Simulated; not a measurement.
# How much do the gradients of SiC with nitrogen replacing Si depend on the method?

Cell: a supercell of SiC (wurtzite type, P6_3mc) built from a COD entry, with the ions relaxed around the defect (PBE).

```
CELL_PARAMETERS angstrom
6.15200 0.00000 0.00000
-4.61400 7.99168 0.00000
0.00000 0.00000 10.09600
ATOMIC_POSITIONS crystal
N 0.16678 0.22372 0.00256
Si 0.16669 0.22236 0.49957
Si 0.16555 0.55388 0.00471
Si 0.16801 0.55525 0.50270
Si 0.15759 0.88771 0.00440
Si 0.16639 0.88966 0.50221
Si 0.67287 0.22910 0.00515
Si 0.66617 0.22146 0.50139
Si 0.66198 0.54865 0.00502
Si 0.66433 0.55425 0.50240
Si 0.67531 0.89093 0.00474
Si 0.66834 0.89019 0.50193
Si 0.33303 0.11078 0.24674
Si 0.32917 0.11297 0.75282
Si 0.33380 0.44522 0.24746
Si 0.32965 0.43936 0.75365
Si 0.33338 0.77808 0.25357
Si 0.33576 0.77980 0.75174
Si 0.83284 0.11078 0.24705
Si 0.84049 0.11327 0.75299
Si 0.83397 0.44499 0.25489
Si 0.83400 0.44481 0.75175
Si 0.83296 0.77740 0.25426
Si 0.83112 0.77650 0.75186
C 0.16664 0.22272 0.16935
C 0.16668 0.22231 0.68704
C 0.16606 0.55647 0.19084
C 0.16917 0.55549 0.69249
C 0.16499 0.88771 0.19058
C 0.16659 0.89015 0.69188
C 0.66784 0.22381 0.19020
C 0.66535 0.22038 0.69317
C 0.66819 0.55558 0.19123
C 0.66325 0.55379 0.69160
C 0.66629 0.88784 0.19087
C 0.66916 0.89117 0.69123
C 0.33210 0.11208 0.43632
C 0.31521 0.12145 0.94582
C 0.33158 0.44246 0.43651
C 0.31430 0.41859 0.94723
C 0.33378 0.77825 0.44150
C 0.34088 0.78453 0.94017
C 0.83615 0.11232 0.43631
C 0.86869 0.12271 0.94623
C 0.83383 0.44450 0.44234
C 0.83660 0.44663 0.93976
C 0.83247 0.77698 0.44164
C 0.82404 0.77095 0.94014
```

Atoms are numbered from 1 in the order listed; like atoms form one site, named after its first atom.

First run. All values are calculated (DFT, PBE, plane waves and PAW, scalar-relativistic, 420 eV cutoff, Γ-centred 4×3×2 k-points, Fermi–Dirac smearing 0.01 eV, cell charge +1), not measured.

| site | atom | V_zz (10²¹ V/m²) | η |
| --- | --- | --- | --- |
| N | 1 | 0.25 | 0.38 |
| Si3 | 3 | -1.80 | 0.16 |
| Si5 | 5 | 1.19 | 0.90 |
| Si7 | 7 | -2.55 | 0.12 |
| Si9 | 9 | 1.17 | 0.72 |
| Si18 | 18 | 0.66 | 0.40 |
| C25 | 25 | 5.48 | 0.00 |
| C31 | 31 | 0.19 | 0.25 |
| C32 | 32 | 0.58 | 0.37 |
| C38 | 38 | 5.24 | 0.14 |
| C40 | 40 | 5.08 | 0.07 |
| C42 | 42 | 1.04 | 0.35 |
| C44 | 44 | 5.19 | 0.13 |
| C46 | 46 | -0.22 | 0.30 |

Second run. The same atoms and settings, except that the functional is r2SCAN and the cutoff is 500 eV.

Problem. What does the second run give?

Solution. 

```json
{"site": "N", "atom": "1", "V_zz": "0.29", "η": "0.39", "change of V_zz": "+0.04"}
{"site": "Si3", "atom": "3", "V_zz": "-1.78", "η": "0.13", "change of V_zz": "+0.02"}
{"site": "Si5", "atom": "5", "V_zz": "1.17", "η": "0.89", "change of V_zz": "-0.02"}
{"site": "Si7", "atom": "7", "V_zz": "-2.53", "η": "0.13", "change of V_zz": "+0.02"}
{"site": "Si9", "atom": "9", "V_zz": "1.16", "η": "0.71", "change of V_zz": "-0.01"}
{"site": "Si18", "atom": "18", "V_zz": "0.69", "η": "0.37", "change of V_zz": "+0.03"}
{"site": "C25", "atom": "25", "V_zz": "5.69", "η": "0.00", "change of V_zz": "+0.21"}
{"site": "C31", "atom": "31", "V_zz": "0.19", "η": "0.19", "change of V_zz": "0.00"}
{"site": "C32", "atom": "32", "V_zz": "0.59", "η": "0.36", "change of V_zz": "+0.01"}
{"site": "C38", "atom": "38", "V_zz": "5.46", "η": "0.14", "change of V_zz": "+0.22"}
{"site": "C40", "atom": "40", "V_zz": "5.28", "η": "0.07", "change of V_zz": "+0.20"}
{"site": "C42", "atom": "42", "V_zz": "1.07", "η": "0.36", "change of V_zz": "+0.03"}
{"site": "C44", "atom": "44", "V_zz": "5.40", "η": "0.13", "change of V_zz": "+0.21"}
{"site": "C46", "atom": "46", "V_zz": "-0.22", "η": "0.35", "change of V_zz": "0.00"}
```

The largest change of V_zz along a kept axis is on C38, from 5.24 to 5.46. In per cent, |V_zz| changes by -2 to +5 on Si, +2 to +4 on C (all sites that start above 0.5). On Si23 (not in the table) the largest principal value lies along another axis in the second run, so the two V_zz can't be compared directly. The table leaves out 34 of the 48 sites, with |V_zz| up to 1.72; their tensors move by 0.04 at most along any direction. The statements above cover all sites.

The defect repeats with the cell of 48 atoms, so it feels its images: sites between two images don't show the values beside a lone defect, and zeros or small values of η there can come from the images' arrangement. C and Si carry a gradient in the pure host already, so the values there aren't the defect's effect alone. A uniform background compensates the cell's charge.

Cost: of two timed runs behind this (inputs of 48 atoms), the shorter needed 5.7 min of wall time and the longer 8.7 min, on one thread of Arm Neoverse V2. Launch command: `dft run input.yaml --threads 1 --pin off --max-ram 3072MiB --backend cpu --events-out ev --progress --plain --runs-dir out`. The machines were shared with other jobs. The program was a development build.
